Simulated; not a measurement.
The system is TlBi2.

```
Bi Tl
1.0
     5.70866    0.00000    0.00000
    -2.85433    4.94385    0.00000
     0.00000    0.00000    3.39376
Bi Tl
2 1
Direct
  0.33333 0.66667 0.50000
  0.66667 0.33333 0.50000
  0.00000 0.00000 0.00000
```

The cell is a database's computed one.

```yaml
Program: an electronic-structure code
Task: relaxation of cell and atoms
Functional: PBE
Dispersion: D4
Potentials_or_basis: built-in PAW
Cutoff: "420 eV (not typed: the program's choice for these potentials)"
k_mesh: 6 × 6 × 8
Occupations: fermi-dirac, width 0.05 eV
Spin: no spin polarisation
```

At the start: volume 31.93 Å³/atom.

**Question.** How do energy, volume and symmetry change on relaxing?

**Answer.** It ends after 4 steps and the volume is 30.93 Å³/atom (-3.1 %); space group P6/mmm (No. 191, to 0.05 Å).

Step by step:
```
step  energy change (eV)  largest force (eV/Å)  volume (Å³)
   1              0.0000                0.0000        95.78
   2             -0.0139                0.0000        92.35
   3             -0.0141                0.0000        92.78
   4             -0.0134                0.0000        92.78
```

Final structure:
```yaml
crystal:
  lattice:
    - [5.65101, 0.00000, 0.00000]
    - [-2.82550, 4.89392, 0.00000]
    - [0.00000, 0.00000, 3.35476]
  atoms:
    - { symbol: Bi, position: [0.33333, 0.66667, 0.50000] }
    - { symbol: Bi, position: [0.66667, 0.33333, 0.50000] }
    - { symbol: Tl, position: [0.00000, 0.00000, 0.00000] }
```

Caveat: the plane-wave basis is chosen anew once the cell has moved, so the energies of steps on either side of that aren't comparable.

Run time: the PBE+D4 cell relaxation behind this (3 atoms in its input) needed 5.2 s of wall time on 2 threads of Intel Xeon Platinum 8488C (Sapphire Rapids), with a peak memory of 0.48 GiB. Command: `dft run input.yaml --threads 2 --pin off --max-ram 5632MiB --backend cpu --events-out ev --progress --plain --runs-dir out`. The host was shared, so the time is rough. The program was a development build.
